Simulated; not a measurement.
## Mg₂FeH₆ — 57Fe Mössbauer parameters

Cell: a COD entry, ions relaxed with PBE at fixed cell.

```xyz
9
Lattice="0.0000 3.2150 3.2150 3.2150 0.0000 3.2150 3.2150 3.2150 0.0000" Properties=species:S:1:pos:R:3 pbc="T T T"
Mg    1.6075    1.6075    1.6075
Mg    4.8225    4.8225    4.8225
Fe    0.0000    0.0000    0.0000
H     1.5597    3.2150    3.2150
H     3.2150    1.5597    3.2150
H     4.8703    3.2150    3.2150
H     3.2150    4.8703    3.2150
H     3.2150    3.2150    1.5597
H     3.2150    3.2150    4.8703
```

Atoms are numbered from 1 in the order listed; like atoms form one site, named after its first atom.

Method: Kohn–Sham DFT, PBE, plane waves and PAW, scalar-relativistic, collinear spin, 420 eV cutoff, Γ-centred 8×8×8 k-points, Fermi–Dirac smearing 0.02 eV. Start moments as typed (μB): 4 on each Fe, none on the rest.

Isomer shifts (against α-Fe) follow from the electron density at the nucleus, δ = α(ρ − ρ₀), with α = -0.366 mm s⁻¹ a₀³ and ρ₀ = 14904.00 a₀⁻³ from a line fitted to 10 measured compounds at this level of theory (rms miss 0.11 mm/s). ΔE_Q = ½eQV_zz(1 + η²/3)^½ with Q = 0.160 b for the 14.4 keV state.

Problem. Where do the absorption lines lie?

Solution. Fe (1 atom a cell): δ = -0.09, |ΔE_Q| = 0.00 mm/s, a single line at -0.09 mm/s.

The start moments die out, and the run ends without spin.

The run behind this (9 atoms in its input) needed 21 s (wall time) on one thread of Arm Neoverse V1. The command was `dft run input.yaml --threads 1 --pin off --max-ram 2560MiB --backend cpu --events-out ev --progress --plain --runs-dir out`. The host was shared, so the time is rough. The program was a development build.
